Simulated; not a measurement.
## MoPd: what symmetry allows forces and stress to be

```
Mo Pd
1.0
     2.79390    0.00000    0.00000
    -1.39695    2.41958    0.00000
     0.00000    0.00000    4.56637
Mo Pd
1 1
Direct
  0.66667 0.33333 0.50000
  0.41083 0.82165 0.00000
```

These are results of DFT PBE, scalar-relativistic, plane waves, PAW, not measurements.

Plane waves to 420 eV, a k mesh through Γ of 15×15×8 on the computed 2-atom cell and Gaussian smearing (0.10 eV); no spin polarisation.

This distorted cell has space group Amm2, with 4 operations.

Q: Without a calculation: in which directions can each atom feel a force?

A: A force must be left unchanged by every operation that keeps its atom in place, so it lies in the space that those operations leave fixed. Atoms that the group maps onto each other feel forces of one size.
```json
{"atom": "Mo1", "site symmetry": "mm2", "operations at the site": "4", "equivalent to atom": "1", "allowed force (Cartesian)": "along (0.00, 1.00, 0.00)"}
{"atom": "Pd2", "site symmetry": "mm2", "operations at the site": "4", "equivalent to atom": "2", "allowed force (Cartesian)": "along (0.00, 1.00, 0.00)"}
```

That leaves 2 independent force components of 6, tied by 1 condition that the forces sum to zero, so 1 remains. A relaxation in this cell that keeps the symmetry moves the atoms in these directions alone.

Q: And the stress tensor?

A: It must be invariant under the point group, which leaves 3 independent components: yz, xz, xy vanish.

Q: Do the computed values obey this?

A: Yes. Forces (eV/Å):
```
Mo1  0.000  1.133  0.000
Pd2  0.000 -1.133  0.000
```

Stress (GPa, compression positive, xx yy zz yz xz xy): -6.10 4.01 7.18 0.00 0.00 0.00. The program imposes the same operations on density, forces and stress, so this confirms the analysis and is no independent test of the calculation.

Run time: the PBE single point behind this (2 atoms in its input) took 35 s of wall time on one thread (processor not recorded). The program was a development build.
